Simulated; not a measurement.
Runs of the program on WC. The structure is cubic, space group Fm-3m (No. 225). The conventional cell has a = 4.385 Å, b = 4.385 Å, c = 4.385 Å, α = 90.00°, β = 90.00°, γ = 90.00°. Around W (site symmetry m-3m) lie 6 C at 2.19 Å. Around C (site symmetry m-3m) lie 6 W at 2.19 Å. Measurements of this composition are mostly on another form, of space group No. 187.

```tsv
task	level	cell	cutoff (eV)	basis error allowed	gap on the mesh (eV)	pressure (GPa)	V0 of scaled cells (Å³/atom)	B0 (GPa)
equation of state	LDA	as given	-	0.001 eV/atom	-	-	(a)	404
single point	PBEsol	as given	336	0.001 eV/atom	none	-10.2	-	-
single point	PBEsol	atoms moved at random, drawn with an rms of 0.05 Å	373	0.001 eV/atom	none	-8.3	-	-
equation of state	PBEsol	as given	-	0.0005 eV/atom	-	-	10.25	389
equation of state	r2SCAN	as given	-	0.001 eV/atom	-	-	(b)	380
```

Alike in all rows: potentials or basis all-electron LAPW, scalar-relativistic; no spin polarisation; k mesh 10 × 10 × 10; smearing fermi-dirac 0.05 eV.

Problem. Estimate the missing entries.

Solution. (a) 10.09; (b) 10.39.

A k mesh can miss the band edges, and the runs leave out spin-orbit coupling on W.

A gap of «none» marks a metal or a gap under the smearing width.

Wall-clock times with 2 atoms in the input: PBEsol equation of state, 93 s; PBEsol single point (2 runs), 12 s to 3.8 min each; LDA equation of state, 2.3 min; r2SCAN equation of state, 3 min. They ran on one thread of AMD EPYC 7R43 (Zen 3) or Arm Neoverse V1. Each time covers all that its run computed. The hosts were shared, so the times are rough. The program was a development build.
